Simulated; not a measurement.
**Ac: the effect of Hubbard term**

Crystal: Ac.

```xyz
1
Lattice="0.0000 2.6555 2.6555 2.6555 0.0000 2.6555 2.6555 2.6555 0.0000" Properties=species:S:1:pos:R:3 pbc="T T T"
Ac    0.0000    0.0000    0.0000
```

Alike in all runs:

```yaml
Program: an electronic-structure code
Task: density of states
Functional: PBE
Potentials_or_basis: built-in PAW earlier set
Cutoff: "590 eV (not typed: the program's choice for these potentials)"
k_mesh: 9 × 9 × 9
Occupations: fermi-dirac, width 0.05 eV
Spin: no spin polarisation
Hubbard_projectors: ortho-atomic (the default)
Double_counting: fll (the default)
```

| Hubbard term | pressure (GPa) |
| --- | --- |
| none | 6.3 |
| Ac f U = 2 eV | 8.4 |
| Ac f U = 3 eV | 9.4 |
| Ac f U = 4 eV | 10.4 |
| Ac f U = 5 eV | 11.2 |
| Ac f U = 6 eV | ? |
| Ac f U = 8 eV | 13.5 |

Q: What does the run with Hubbard term Ac f U = 6 eV give?

A: Pressure 12.0 GPa.

Worked out: A parabola through the other rows of the pressure, of slope 0.789 GPa per eV there, gives 12.0 GPa, against the run's 12.0.

Caveats: spin-orbit coupling is left out, which moves the levels of the heavy elements; the magnetic or orbital state may not be the lowest (some runs); U without spin polarisation on a metal has little footing (some runs); the U is typed as a test and isn't derived for this compound (some runs).

Time and hardware: 7 timed runs behind this took 0.91 to 1.3 s of wall time each (median 1.3 s), on 2 threads of AMD EPYC 9R45 (Zen 5). Launch command: `dft run input.yaml --threads 2 --pin off --max-ram 5632MiB --backend cpu --events-out ev --progress --plain --runs-dir out`. The hosts were shared with other jobs. The program was a development build.
